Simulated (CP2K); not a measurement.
The system is MgNi3C.

```xyz
5
Lattice="3.8089 0.0000 0.0000 0.0000 3.8089 0.0000 0.0000 0.0000 3.8089" Properties=species:S:1:pos:R:3 pbc="T T T"
Ni    1.9044    1.9044    0.0000
Ni    1.9044    0.0000    1.9044
Ni    0.0000    1.9044    1.9044
Mg    0.0000    0.0000    0.0000
C     1.9044    1.9044    1.9044
```

Base run:

| Quantity | Value |
| --- | --- |
| Program | CP2K 2026.2 |
| Functional | PBEsol |
| Potentials or basis | GTH_POTENTIALS Ni GTH-PBE-q18; POTENTIAL_UZH Mg GTH-PBE-q10, C GTH-PBE-q4; TZVP-MOLOPT-SR-GTH, TZVP-MOLOPT-PBE-GTH basis |
| Density cutoff | 19048 eV |
| k mesh | 7 × 7 × 7 |
| Occupations | gaussian, width 0.02 eV |
| Spin | collinear spin, ferromagnetic start |
| Starting moments | [1.0, 1.0, 1.0, 0.0, 0.0] μB |

Its results: pressure -3.6 GPa.

Q: The run is repeated on the same cell with these changes: functional from PBEsol to RPBE. What comes out?

A: Pressure 7.0 GPa.

RPBE binds less tightly than PBEsol, so the same cell stands under more pressure.

Caveats: the potentials were made for another functional, which shifts forces and pressure; the basis of atomic orbitals isn't converged, which shifts pressures, moduli and gaps.

Wall times with 5 atoms in the input: PBEsol single point, 6.8 min; RPBE single point, 9.1 min. They ran on one thread of Arm Neoverse V2. Launch command: `OMP_NUM_THREADS=1 cp2k.psmp -i mgni3c_scf.inp -o mgni3c_scf.out`. The times give a sense of scale, and aren't a controlled comparison. The hosts were shared, so the times are rough.
